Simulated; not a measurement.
# GaSb (F-43m): settings compared

One crystal, GaSb, is run at these levels: PBE+D4, PBE; tasks: projected density of states, density of states.

Everything below comes from runs of the program. Logs are shortened: lines on timing, memory, paths and dates and some standing lists are left out, and cuts for length are marked.

### Step 1. The undisturbed crystal

It takes space group F-43m (No. 216, cubic). Conventional cell: a = 6.118 Å, b = 6.118 Å, c = 6.118 Å, α = 90.00°, β = 90.00°, γ = 90.00°. Around Sb (site symmetry -43m) lie 4 Ga at 2.65 Å. Ga (site symmetry -43m) has 4 Sb at 2.65 Å as nearest neighbours.

### Step 2. Projected density of states, PBE+D4, spin-orbit coupling, no magnetisation (volume scaled by 0.88)

The input, input.yaml:

```yaml
crystal:
  lattice:
    - [0.0, 2.9313906686, 2.9313906686]
    - [2.9313906686, 0.0, 2.9313906686]
    - [2.9313906686, 2.9313906686, 0.0]
  atoms:
    - { symbol: Sb, position: [0.75, 0.75, 0.75] }
    - { symbol: Ga, position: [0.0, 0.0, 0.0] }
hamiltonian:
  xc: pbe
  pseudopotentials: { kind: nc_fr, accuracy: stringent }
  dispersion: d4
magnetization:
  noncollinear: true
  spin_orbit: true
kpoints:
  mp_grid: { grid: [8, 8, 8] }
scf:
  occupations: { method: fermi_dirac, width: 0.05 }
  n_extra_bands: 6
output:
  forces: true
  stress: true
  eigenvalues: true
  dos: { projected: true, de: 0.05, nscf_kmesh: { grid: [12, 12, 12] } }
  write_density: true
  write_potential: true
  elf: true
  volumetric_format: npy
```

Potentials or basis: PseudoDojo stringent (PBE files).

On the command line:

```sh
dft run input.yaml --threads 1 --pin off --max-ram 2560MiB --backend cpu --events-out ev --progress --plain --runs-dir out
```

The program printed:

```text
Warning: RAYON_NUM_THREADS=1 ignored (pool sized by the plan → 1); use --threads N
scf.n_extra_bands = 6 over 44 filled bands (N_el = 44.0): the run solves 50 bands
Engine: dft, aarch64-unknown-linux-gnu
Pseudopotentials: kind: nc_fr
Pseudopotential: Sb, nc_fr, valence charge 23, recommended cutoff 1360.569312 eV (normal), Sb.nc_fr.paw (PseudoDojo's, or run here from an input of PseudoDojo's; its table is named by hamiltonian.pseudopotentials.accuracy)
Pseudopotential: Ga, nc_fr, valence charge 21, recommended cutoff 1551.049016 eV (normal), Ga.nc_fr.paw (PseudoDojo's, or run here from an input of PseudoDojo's; its table is named by hamiltonian.pseudopotentials.accuracy)
Functional definition: PBE
  parameter kappa = 0.804
  parameter beta = 0.06672455060314922
  exchange = pbe_x(kappa = kappa, mu = beta*pi^2/3)
  correlation = pbe_c(beta = beta)
non-collinear run that drives no moment, with spin-orbit: no starting moment large enough to seed its density (crystal.atoms[].spin), no starting occupations that ask for one, no magnetisation constraint and no magnetic field, so the semilocal B_xc is pinned to zero
Crystal: 2 atoms, lattice volume = 50.379 Å³
Basis set: ecut = 1551.049016 eV, 6879 PW (Γ), exchange–correlation on 108×108×108 points (8 copies of the dense FFT grid, shifted against one another)
Bands: 50, of which v1, the nominal top of the filled ones, is band 44 counted from 1 (43 counted from 0)
Symmetry: 24 space group operations + 24 with time reversal
Magnetic group: BNS 216.75 (UNI 1577), of the structure as read, at distance tolerance 3.7e-5 Å
k-points: 29 of 512 (time reversal used)
Projection manifold: j_resolved (fully-relativistic pseudo-atomic orbitals)
Non-local potential: Sb, projectors of the file, l = 0: 2, l = 1: 4, l = 2: 4
Non-local potential: Ga, projectors of the file, l = 0: 2, l = 1: 4, l = 2: 4
Initial density: superposition of atomic densities (chi_scale 0.1, normalization cell, long waves kept (reshape's long-wave potential 0.00 eV rms))
Initial wavefunctions: pseudopotential atomic-orbital guess
Functional: x = pbe(κ = 0.804, μ = 0.2195149727645171), c = pbe(β = 0.06672455060314922)
SCF iter   1: F=—  HF=-13640.137312 eV  |F-HF|=—  |Δ(HF+E_count)|=         —  Δρ=3.95e-2  dr2=7.06e-1  dr2_m=0.00e0 (ungated)  ethr=3.10e-3  |M|=0.00e0 ∫|m|=0.00e0 μB  |m|>n=0.0e0 m-floor=0.0e0 τ_xc=0.0e0  β_m=0.30  ⟨swp⟩=9.5  Hψ=6993  notcnv=0
preconditioner: auto → none  [insulator: Δε(μ)=0.407 eV  Ē_g=14.918 eV  σ=0.050 eV  W_gap=0.96  n_scr=14 (ndim 8)  ℏωp=22.2 eV  f_vac=0.067  D(μ)=0.01/eV (n_scr^D=0)  ε∞_Penn≈3.2]
SCF iter   2: F=—  HF=-13639.985497 eV  |F-HF|=—  |Δ(HF+E_count)|=   1.52e-1  Δρ=2.21e-2  dr2=2.06e-1  dr2_m=0.00e0 (ungated)  ethr=1.60e-3  |M|=0.00e0 ∫|m|=0.00e0 μB  |m|>n=0.0e0 m-floor=0.0e0 τ_xc=0.0e0  β_m=0.46  ⟨swp⟩=2.9  Hψ=1957  notcnv=0  defer=28
SCF iter   3: F=—  HF=-13639.960901 eV  |F-HF|=—  |Δ(HF+E_count)|=   2.46e-2  Δρ=6.99e-3  dr2=1.40e-2  dr2_m=0.00e0 (ungated)  ethr=4.68e-4  |M|=0.00e0 ∫|m|=0.00e0 μB  |m|>n=0.0e0 m-floor=0.0e0 τ_xc=0.0e0  β_m=0.60  ⟨swp⟩=3.0  Hψ=2466  notcnv=0  defer=28
SCF iter   4: F=—  HF=-13639.961370 eV  |F-HF|=—  |Δ(HF+E_count)|=   4.69e-4  Δρ=2.59e-3  dr2=2.02e-3  dr2_m=0.00e0 (ungated)  ethr=3.17e-5  |M|=0.00e0 ∫|m|=0.00e0 μB  |m|>n=0.0e0 m-floor=0.0e0 τ_xc=0.0e0  β_m=0.56  ⟨swp⟩=2.0  Hψ=2786  notcnv=0  defer=28
SCF iter   5: F=—  HF=-13639.960694 eV  |F-HF|=—  |Δ(HF+E_count)|=   6.75e-4  Δρ=4.55e-4  dr2=2.88e-5  dr2_m=0.00e0 (ungated)  ethr=4.59e-6  |M|=0.00e0 ∫|m|=0.00e0 μB  |m|>n=0.0e0 m-floor=0.0e0 τ_xc=0.0e0  β_m=0.67  ⟨swp⟩=2.3  Hψ=2545  notcnv=0  defer=28
SCF iter   6: F=—  HF=-13639.960565 eV  |F-HF|=—  |Δ(HF+E_count)|=   1.29e-4  Δρ=1.39e-4  dr2=5.30e-6  dr2_m=0.00e0 (ungated)  ethr=6.54e-8  |M|=0.00e0 ∫|m|=0.00e0 μB  |m|>n=0.0e0 m-floor=0.0e0 τ_xc=0.0e0  β_m=0.78  ⟨swp⟩=2.0  Hψ=2730  notcnv=0  defer=28
SCF iter   7: F=—  HF=-13639.960565 eV  |F-HF|=—  |Δ(HF+E_count)|=   6.10e-7  Δρ=4.37e-5  dr2=4.52e-7  dr2_m=0.00e0 (ungated)  ethr=1.21e-8  |M|=0.00e0 ∫|m|=0.00e0 μB  |m|>n=0.0e0 m-floor=0.0e0 τ_xc=0.0e0  β_m=0.70  ⟨swp⟩=3.0  Hψ=2534  notcnv=0  defer=28
SCF iter   8: F=-13639.960565 eV  HF=-13639.960565 eV  |F-HF|=2.72e-9  |Δ(HF+E_count)|=   1.44e-7  Δρ=4.98e-6  dr2=8.30e-9  dr2_m=0.00e0 (ungated)  ethr=2.27e-10  |M|=0.00e0 ∫|m|=0.00e0 μB  |m|>n=0.0e0 m-floor=0.0e0 τ_xc=0.0e0  ⟨swp⟩=16.1  Hψ=12339  notcnv=0
SCF 1 converged in 8 iterations: F = -13639.960565 eV  dr2 = 8.30e-9
NSCF: frozen V_eff on 72 k-points
SCF converged after 8 iterations
Magnetization: |M| = 0.0000 μB,  M = (+0.0000, +0.0000, +0.0000) μB
Absolute magnetization: 0.0000 μB (∫|m|)
  site 0: m = (+0.0000, +0.0000, +0.0000) μB, |m| = 0.0000 μB  (R = 1.05 Å)
  site 1: m = (+0.0000, +0.0000, +0.0000) μB, |m| = 0.0000 μB  (R = 1.05 Å)
Free energy (F): -13639.960565 eV
Harris-Foulkes:  -13639.960565 eV  (|F-HF|=2.72e-9)
Internal energy: -13639.960456 eV  (E = F + TS)
E sigma→0 (E₀):  -13639.960510 eV
Entropy (-TS):   -0.000108 eV (-0.054 meV/atom)
Fermi energy:    12.053798 eV
--- Per-component energies (eV) ---
  E_band       = -1703.772680
  E_kinetic    = 5609.372192
  E_local      = -14726.356276  (includes V_loc(G=0)·N_el)
  E_nonlocal   = -1867.915110
  E_hartree    = 5407.447937
  E_xc         = -1648.653132
  E_vxc        = -1533.770406  (∫ρ·V_xc dr)
  E_ewald      = -6412.890737
  E_disp       = -0.965330  (pairwise vdW)
  E_smearing   = -0.000108  (= −TS)
  E_closure    = 0.000000  (closes the sum)
  Σ components = -13639.960565   (vs F -13639.960565, Δ=0.00e0)
--- Forces (eV/Å), atoms counted from 1 ---
  atom   1  Sb     0.00000000    -0.00000000    -0.00000000
  atom   2  Ga    -0.00000000     0.00000000    -0.00000000
  max |Σ_I F_I| component: 9.25e-17 eV/Å
--- Stress (GPa, compression-positive) ---
        8.853993       0.000000      -0.000000
       -0.000000       8.853993       0.000000
       -0.000000       0.000000       8.853993
  P = ⅓ Tr σ = 8.8540 GPa (88.540 kbar)
--- Band table (eV; the first three rows and the last of 29) ---
  k-point 0: bands = ["-132.4848", "-132.4848", "-132.4798", "-132.4798", "-91.4435", "-91.4435", "-85.6760", "-85.6760", "-82.8623", "-82.8623", "-82.8623", "-82.8623", "-82.0501", "-82.0501", "-82.0501", "-82.0501", "-18.0833", "-18.0833", "-18.0833", "-18.0833", "-16.8611", "-16.8611", "-16.8407", "-16.8407", "-16.8407", "-16.8407", "-3.9078", "-3.9078", "-3.9078", "-3.9078", "-3.4830", "-3.4830", "-3.4328", "-3.4328", "-3.4328", "-3.4328", "-0.8062", "-0.8062", "11.1146", "11.1146", "11.8683", "11.8683", "11.8683", "11.8683", "12.6385", "12.6385", "14.2249", "14.2249", "14.4475", "14.4475"]
  k-point 1: bands = ["-132.4847", "-132.4847", "-132.4800", "-132.4800", "-91.4435", "-91.4435", "-85.6760", "-85.6760", "-82.8623", "-82.8623", "-82.8623", "-82.8623", "-82.0501", "-82.0501", "-82.0501", "-82.0501", "-18.0832", "-18.0830", "-18.0827", "-18.0827", "-16.8605", "-16.8605", "-16.8409", "-16.8409", "-16.8401", "-16.8398", "-3.9103", "-3.9095", "-3.9095", "-3.9042", "-3.4834", "-3.4834", "-3.4360", "-3.4360", "-3.4340", "-3.4278", "-0.6191", "-0.6191", "9.6198", "9.6198", "11.0884", "11.0884", "11.5368", "11.5373", "13.1705", "13.1705", "14.7006", "14.7006", "14.8721", "14.8805"]
  k-point 2: bands = ["-132.4843", "-132.4843", "-132.4804", "-132.4804", "-91.4435", "-91.4435", "-85.6760", "-85.6760", "-82.8623", "-82.8623", "-82.8623", "-82.8623", "-82.0501", "-82.0501", "-82.0501", "-82.0501", "-18.0829", "-18.0826", "-18.0814", "-18.0814", "-16.8590", "-16.8590", "-16.8412", "-16.8412", "-16.8382", "-16.8378", "-3.9136", "-3.9136", "-3.9103", "-3.9017", "-3.4836", "-3.4836", "-3.4433", "-3.4433", "-3.4305", "-3.4218", "-0.0817", "-0.0817", "7.3247", "7.3247", "10.5487", "10.5487", "10.9887", "10.9887", "12.7779", "12.7779", "15.2617", "15.2617", "15.4312", "15.4431"]
  k-point 28: bands = ["-132.4826", "-132.4826", "-132.4821", "-132.4821", "-91.4435", "-91.4435", "-85.6760", "-85.6760", "-82.8624", "-82.8623", "-82.8622", "-82.8622", "-82.0502", "-82.0502", "-82.0501", "-82.0501", "-18.0815", "-18.0800", "-18.0795", "-18.0794", "-16.8569", "-16.8549", "-16.8383", "-16.8379", "-16.8374", "-16.8369", "-3.9513", "-3.9211", "-3.8903", "-3.8816", "-3.5235", "-3.4561", "-3.4456", "-3.4401", "-3.4241", "-3.4171", "2.2623", "2.2706", "4.3083", "4.4423", "7.4450", "7.7769", "7.9024", "7.9114", "15.5378", "15.9355", "15.9946", "16.0767", "16.3060", "16.3881"]
```

It took 6.7 min on 1 thread of Arm Neoverse V1, shared host; peak memory 1.6 GiB.

Results:

```yaml
Free_energy: -13639.9606 eV
Pressure: 8.9 GPa
Band_gap_on_the_k_mesh: 0.46 eV, indirect (least direct gap 0.77 eV)
```

Levels at points of the mesh, in eV from the valence-band top:
```
             k point  band 41  band 42  band 43  band 44  band 45  band 46  band 47  band 48
  (0.00, 0.00, 0.00)     0.00     0.00     0.00     0.00     0.77     0.77     2.36     2.36
 (0.00, 0.00, -0.50)    -1.84    -1.84    -1.41    -1.41     0.47     0.47     3.45     3.45
(0.00, -0.50, -0.50)    -3.43    -3.43    -3.17    -3.17     0.50     0.50     0.76     0.76
```

States per cell in windows of 0.5 eV (zero at the valence-band top; states under -8 eV left out):
```csv
from (eV),total,Sb 5p j=1.5,Ga 4p j=1.5,Sb 5p j=0.5,Ga 4s j=0.5,Ga 4p j=0.5,Sb 5s j=0.5
-8.0,0.07,0.01,0.00,0.01,0.03,0.00,0.00
-7.5,0.70,0.19,0.05,0.11,0.29,0.02,0.04
-7.0,0.40,0.11,0.04,0.06,0.14,0.02,0.04
-6.5,0.24,0.06,0.02,0.04,0.07,0.01,0.03
-6.0,0.17,0.04,0.02,0.03,0.05,0.01,0.03
-5.5,0.12,0.03,0.01,0.02,0.03,0.01,0.02
-5.0,0.18,0.04,0.04,0.05,0.02,0.01,0.02
-4.5,0.57,0.18,0.14,0.13,0.03,0.07,0.02
-4.0,0.55,0.18,0.13,0.12,0.03,0.07,0.02
-3.5,0.73,0.27,0.16,0.14,0.03,0.10,0.02
-3.0,0.71,0.28,0.16,0.14,0.02,0.10,0.01
-2.5,0.65,0.26,0.14,0.14,0.01,0.08,0.01
-2.0,0.51,0.23,0.11,0.10,0.01,0.06,0.01
-1.5,0.27,0.13,0.06,0.04,0.00,0.03,0.00
-1.0,0.11,0.06,0.02,0.01,0.00,0.01,0.00
-0.5,0.02,0.02,0.01,0.00,0.00,0.00,0.00
0.0,0.00,0.00,0.00,0.00,0.00,0.00,0.00
0.5,0.18,0.03,0.03,0.02,0.05,0.01,0.02
1.0,0.55,0.10,0.10,0.05,0.13,0.05,0.07
1.5,0.91,0.18,0.16,0.09,0.20,0.09,0.10
2.0,0.47,0.09,0.09,0.05,0.09,0.05,0.05
2.5,0.51,0.07,0.14,0.04,0.05,0.08,0.06
3.0,0.81,0.12,0.27,0.07,0.04,0.14,0.05
3.5,0.64,0.12,0.21,0.05,0.04,0.08,0.03
4.0,0.64,0.12,0.19,0.05,0.03,0.08,0.02
4.5,0.54,0.09,0.14,0.04,0.03,0.06,0.02
5.0,0.34,0.06,0.09,0.03,0.02,0.04,0.01
5.5,0.15,0.03,0.04,0.01,0.01,0.02,0.01
6.0,0.10,0.02,0.03,0.01,0.00,0.01,0.00
6.5,0.06,0.01,0.02,0.01,0.00,0.01,0.00
7.0,0.05,0.01,0.01,0.00,0.00,0.00,0.00
7.5,0.03,0.00,0.01,0.00,0.00,0.00,0.00
```

### Step 3. Density of states, PBE, spin-orbit coupling, no magnetisation (cell strained at random at fixed volume)

The input, input.yaml:

```yaml
crystal:
  lattice:
    - [-0.039219, 3.065436, 3.108455]
    - [3.000008, -0.009237, 3.078473]
    - [3.003355, 3.0388, -0.012583]
  atoms:
    - { symbol: Sb, position: [0.75, 0.75, 0.75] }
    - { symbol: Ga, position: [0.0, 0.0, 0.0] }
hamiltonian:
  xc: pbe
  pseudopotentials: { kind: paw_fr }
magnetization:
  noncollinear: true
  spin_orbit: true
kpoints:
  mp_grid: { grid: [6, 6, 6] }
scf:
  occupations: { method: fermi_dirac, width: 0.05 }
  n_extra_bands: 6
output:
  forces: true
  stress: true
  eigenvalues: true
  dos: { projected: false, de: 0.05, nscf_kmesh: { grid: [9, 9, 9] } }
```

Potentials or basis: built-in PAW.

On the command line:

```sh
dft run input.yaml --threads 1 --pin off --max-ram 2560MiB --backend cpu --events-out ev --progress --plain --runs-dir out
```

It took 2.6 min on 1 thread of Arm Neoverse V1, shared host; peak memory 0.85 GiB.

It converged, with:

- Free energy: -10270.2787 eV
- Pressure: 2.5 GPa
- Largest force: 0.140 eV/Å
- Band gap on the k mesh: 0.09 eV, direct

Forces in eV/Å, atoms in the order of the input:
```
Sb   0.036 -0.104 -0.087
Ga  -0.036  0.104  0.087
```

Stress tensor (GPa, compression positive):
```
 3.00  0.66  0.77
 0.66  2.55 -0.29
 0.77 -0.29  1.93
```

Levels at points of the mesh, in eV from the valence-band top:
| k point | band 26 | band 27 | band 28 | band 29 | band 30 | band 31 |
| --- | --- | --- | --- | --- | --- | --- |
| (0.00, 0.00, 0.00) | -0.17 | 0.00 | 0.00 | 0.09 | 0.09 | 2.41 |
| (0.00, 0.00, -0.50) | -1.58 | -1.14 | -1.14 | 0.20 | 0.20 | 3.46 |
| (0.00, -0.50, 0.00) | -1.59 | -1.15 | -1.15 | 0.18 | 0.18 | 3.44 |
| (0.00, -0.50, -0.50) | -2.97 | -2.71 | -2.71 | 0.63 | 0.63 | 1.00 |
| (-0.50, 0.00, 0.00) | -1.51 | -1.07 | -1.07 | 0.32 | 0.32 | 3.52 |
| (-0.50, 0.00, -0.50) | -2.91 | -2.63 | -2.63 | 0.71 | 0.71 | 1.08 |
| (-0.50, -0.50, 0.00) | -2.83 | -2.55 | -2.55 | 0.82 | 0.82 | 1.17 |
| (-0.50, -0.50, -0.50) | -1.62 | -1.17 | -1.17 | 0.15 | 0.15 | 3.47 |

States per cell in windows of 1 eV (zero at the valence-band top; states under -8 eV left out):
| from (eV) | total |
| --- | --- |
| -8.0 | 0.00 |
| -7.0 | 1.14 |
| -6.0 | 0.47 |
| -5.0 | 0.22 |
| -4.0 | 1.08 |
| -3.0 | 1.65 |
| -2.0 | 1.21 |
| -1.0 | 0.23 |
| 0.0 | 0.14 |
| 1.0 | 1.56 |
| 2.0 | 0.92 |
| 3.0 | 1.56 |
| 4.0 | 1.22 |
| 5.0 | 0.42 |
| 6.0 | 0.13 |
| 7.0 | 0.04 |

### Step 4. Projected density of states, PBE+D4, spin-orbit coupling, no magnetisation (volume scaled by 0.88)

The input, input.yaml:

```yaml
crystal:
  lattice: { a: 5.86278134, b: 5.86278134, c: 5.86278134, alpha: 90.0, beta: 90.0, gamma: 90.0 }
  space_group: 216
  reduce_to_primitive: true
  atoms:
    - { symbol: Sb, wyckoff: "4c", position: [0.25, 0.25, 0.25] }
    - { symbol: Ga, wyckoff: "4a", position: [0.0, 0.0, 0.0] }
hamiltonian:
  xc: pbe
  pseudopotentials: { kind: nc_fr, accuracy: stringent }
  dispersion: d4
magnetization:
  noncollinear: true
  spin_orbit: true
kpoints:
  mp_grid: { grid: [8, 8, 8] }
scf:
  occupations: { method: fermi_dirac, width: 0.05 }
  n_extra_bands: 6
output:
  forces: true
  stress: true
  eigenvalues: true
  dos: { projected: true, de: 0.05, nscf_kmesh: { grid: [12, 12, 12] } }
```

Potentials or basis: PseudoDojo stringent (PBE files).

On the command line:

```sh
dft run input.yaml --threads 1 --pin off --max-ram 2560MiB --backend cpu --events-out ev --progress --plain --runs-dir out
```

It took 6.4 min on 1 thread of Arm Neoverse V1, shared host; peak memory 1.3 GiB.

The run converged. Its results:

* Free energy: -13639.9606 eV
* Pressure: 8.9 GPa
* Band gap on the k mesh: 0.46 eV, indirect (least direct gap 0.77 eV)

Levels at points of the mesh, in eV from the valence-band top:
```tsv
k point	band 42	band 43	band 44	band 45	band 46	band 47
(0.00, 0.00, 0.00)	0.00	0.00	0.00	0.77	0.77	2.36
(0.00, 0.00, -0.50)	-1.84	-1.41	-1.41	0.47	0.47	3.45
(0.00, -0.50, -0.50)	-3.43	-3.17	-3.17	0.50	0.50	0.76
```

States per cell in windows of 0.5 eV (zero at the valence-band top; states under -8 eV left out):
| from (eV) | total | Sb 5p j=1.5 | Ga 4p j=1.5 | Sb 5p j=0.5 | Ga 4s j=0.5 | Ga 4p j=0.5 | Sb 5s j=0.5 |
| --- | --- | --- | --- | --- | --- | --- | --- |
| -8.0 | 0.07 | 0.01 | 0.00 | 0.01 | 0.03 | 0.00 | 0.00 |
| -7.5 | 0.70 | 0.19 | 0.05 | 0.11 | 0.29 | 0.02 | 0.04 |
| -7.0 | 0.40 | 0.11 | 0.04 | 0.06 | 0.14 | 0.02 | 0.04 |
| -6.5 | 0.24 | 0.06 | 0.02 | 0.04 | 0.07 | 0.01 | 0.03 |
| -6.0 | 0.17 | 0.04 | 0.02 | 0.03 | 0.05 | 0.01 | 0.03 |
| -5.5 | 0.12 | 0.03 | 0.01 | 0.02 | 0.03 | 0.01 | 0.02 |
| -5.0 | 0.18 | 0.04 | 0.04 | 0.05 | 0.02 | 0.01 | 0.02 |
| -4.5 | 0.57 | 0.18 | 0.14 | 0.13 | 0.03 | 0.07 | 0.02 |
| -4.0 | 0.55 | 0.18 | 0.13 | 0.12 | 0.03 | 0.07 | 0.02 |
| -3.5 | 0.73 | 0.27 | 0.16 | 0.14 | 0.03 | 0.10 | 0.02 |
| -3.0 | 0.71 | 0.28 | 0.16 | 0.14 | 0.02 | 0.10 | 0.01 |
| -2.5 | 0.65 | 0.26 | 0.14 | 0.14 | 0.01 | 0.08 | 0.01 |
| -2.0 | 0.51 | 0.23 | 0.11 | 0.10 | 0.01 | 0.06 | 0.01 |
| -1.5 | 0.27 | 0.13 | 0.06 | 0.04 | 0.00 | 0.03 | 0.00 |
| -1.0 | 0.11 | 0.06 | 0.02 | 0.01 | 0.00 | 0.01 | 0.00 |
| -0.5 | 0.02 | 0.02 | 0.01 | 0.00 | 0.00 | 0.00 | 0.00 |
| 0.0 | 0.00 | 0.00 | 0.00 | 0.00 | 0.00 | 0.00 | 0.00 |
| 0.5 | 0.18 | 0.03 | 0.03 | 0.02 | 0.05 | 0.01 | 0.02 |
| 1.0 | 0.55 | 0.10 | 0.10 | 0.05 | 0.13 | 0.05 | 0.07 |
| 1.5 | 0.91 | 0.18 | 0.16 | 0.09 | 0.20 | 0.09 | 0.10 |
| 2.0 | 0.47 | 0.09 | 0.09 | 0.05 | 0.09 | 0.05 | 0.05 |
| 2.5 | 0.51 | 0.07 | 0.14 | 0.04 | 0.05 | 0.08 | 0.06 |
| 3.0 | 0.81 | 0.12 | 0.27 | 0.07 | 0.04 | 0.14 | 0.05 |
| 3.5 | 0.64 | 0.12 | 0.21 | 0.05 | 0.04 | 0.08 | 0.03 |
| 4.0 | 0.64 | 0.12 | 0.19 | 0.05 | 0.03 | 0.08 | 0.02 |
| 4.5 | 0.54 | 0.09 | 0.14 | 0.04 | 0.03 | 0.06 | 0.02 |
| 5.0 | 0.34 | 0.06 | 0.09 | 0.03 | 0.02 | 0.04 | 0.01 |
| 5.5 | 0.15 | 0.03 | 0.04 | 0.01 | 0.01 | 0.02 | 0.01 |
| 6.0 | 0.10 | 0.02 | 0.03 | 0.01 | 0.00 | 0.01 | 0.00 |
| 6.5 | 0.06 | 0.01 | 0.02 | 0.01 | 0.00 | 0.01 | 0.00 |
| 7.0 | 0.05 | 0.01 | 0.01 | 0.00 | 0.00 | 0.00 | 0.00 |
| 7.5 | 0.03 | 0.00 | 0.01 | 0.00 | 0.00 | 0.00 | 0.00 |

A k mesh can miss the band edges.
